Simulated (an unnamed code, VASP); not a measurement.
Two plane-wave programs on Ti2C

```
Ti C
1.0
     1.54070    0.88952    4.81377
    -1.54070    0.88952    4.81377
     0.00000   -1.77905    4.81377
Ti C
2 1
Direct
  0.75450 0.75450 0.75450
  0.24550 0.24550 0.24550
  0.50000 0.50000 0.50000
```

The cell comes from a database or a generator and needn't be the stable form of this composition.

Alike in both runs: task relaxation of cell and atoms; functional PBEsol; k mesh 10 × 10 × 10; occupations fermi-dirac, width 0.05 eV; no spin polarisation.

|  | VASP | unnamed code |
| --- | --- | --- |
| version | VASP 6.6.1 | unnamed code |
| potentials or method | VASP PAW PBE potentials, release 64 (Ti_sv, C) | unnamed-code PAW |
| plane-wave cutoff (eV) | 600 | 420 |
| valence electrons in the cell | 28 | 28 |

VASP gave:

| Property | Result |
| --- | --- |
| gap on the k mesh at the Fermi level, each at its own relaxed structure (eV) | none |
| relaxed volume (Å³/atom) | 12.84 |
| relaxed cell length with the largest relative difference (Å) | 5.085 |
| energy change over the relaxation (meV/atom) | -5 |

Q: Which values does the unnamed code return?

A: gap on the k mesh at the Fermi level, each at its own relaxed structure (eV): none; relaxed volume (Å³/atom): 12.84; relaxed cell length with the largest relative difference (Å): 5.088; energy change over the relaxation (meV/atom): -5.

A gap of «none» marks a metal or a gap that the smearing closes.

Caveats: the PAW data sets were made with another functional, which shifts forces and pressure a little (VASP); the plane-wave basis is chosen anew once the cell has moved, so the energies of steps on either side of that aren't comparable (unnamed code); the PAW data sets come from PBE, with cores solved anew for the run's functional, which leaves a small shift of forces and pressure (unnamed code).

Run times:

|  | VASP | unnamed code |
| --- | --- | --- |
| wall time | not given | 13 s |
| run on | 1 core | 2 threads |
| processor | Intel Xeon Platinum 8559C (Emerald Rapids) | Arm Neoverse V2 |
| launch command | `mpirun -np 1 vasp_std > vasp.out` | `dft run input.yaml --threads 2 --pin off --max-ram 5632MiB --backend cpu --events-out ev --progress --plain --runs-dir out` |

Each time is that of a single run on a shared host, so it is rough. The unnamed code's time covers its whole relaxation, of 6 steps. The unnamed code was a development build. These times show the scale of the cost.
